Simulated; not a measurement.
Runs of the program on ScF3. Symmetry: Pm-3m, No. 221, cubic system. Conventional cell: a = 4.012 Å, b = 4.012 Å, c = 4.012 Å, α = 90.00°, β = 90.00°, γ = 90.00°. Around Sc (site symmetry m-3m) lie 6 F at 2.01 Å. F (site symmetry 4/mmm) has 2 Sc at 2.01 Å as nearest neighbours.

| task | level | potentials or basis | cell | k mesh | cutoff (eV) | smearing | atoms under strain | points for each segment of the path | gap on the mesh (eV) | pressure (GPa) | V0 of scaled cells (Å³/atom) | relaxed volume (Å³/atom) | B0 (GPa) |
| --- | --- | --- | --- | --- | --- | --- | --- | --- | --- | --- | --- | --- | --- |
| elastic constants | PBEsol | built-in PAW | as given | 6 × 6 × 6 | 420 | fixed | relaxed | - | (b) | 0.6 | - | - | - |
| equation of state | revPBE+D3(BJ) | built-in PAW | as given | 7 × 7 × 7 | 420 | fermi-dirac 0.05 eV | - | - | - | - | (a) | - | 88 |
| relaxation of cell and atoms | PBE+D4 | built-in PAW | relaxed | 7 × 7 × 7 | 420 | fermi-dirac 0.05 eV | - | - | 6.24 | 0.0 | - | 16.57 | - |
| relaxation of cell and atoms | r2SCAN+rVV10 | built-in PAW | relaxed | 7 × 7 × 7 | 500 | fermi-dirac 0.05 eV | - | - | 7.05 | 0.0 | - | 16.27 | - |
| equation of state | PBEsol | PseudoDojo PBEsol | as given | 7 × 7 × 7 | 1143 | fermi-dirac 0.05 eV | - | - | - | - | (c) | - | 97 |
| band structure | BPBE | built-in PAW | as given | 7 × 7 × 7 | 420 | fermi-dirac 0.05 eV | - | 14 | 6.38 | (d) | - | - | - |
| band structure | PBE | built-in PAW earlier set | as given | 7 × 7 × 7 | 1050 | fermi-dirac 0.05 eV | - | 14 | 6.37 | 3.7 | - | - | - |

Alike in all rows: no spin polarisation.

Task: Estimate the missing entries.

Result: (a) 16.82; (b) 6.29; (c) 16.21; (d) 3.9.

Caveats: the PAW data sets come from PBE, with cores solved anew for the run's functional, which leaves a small shift of forces and pressure (some runs); odd divisions of the mesh miss points on the zone boundary, where band edges often lie, so the gap on the mesh can be too wide (some runs); the plane-wave basis is chosen anew once the cell has moved, so the energies of steps on either side of that aren't comparable (some runs); the potentials were made for another functional, which shifts forces and pressure (some runs).

A k mesh can miss the band edges.

Run times: 7 timed runs behind this (inputs of 4 atoms) took 3.9 to 27 s of wall time each (median 9 s), on 2 threads of Arm Neoverse V1. For example: BPBE band structure, 3.9 s; PBE+D4 cell relaxation, 5.9 s; revPBE+D3(BJ) equation of state, 8.6 s; PBE band structure, 9 s; PBEsol elastic-constant run, 10 s; PBEsol equation of state, 27 s. The times give a sense of scale, and aren't a controlled comparison. The hosts were shared, so the times are rough. The program was a development build.
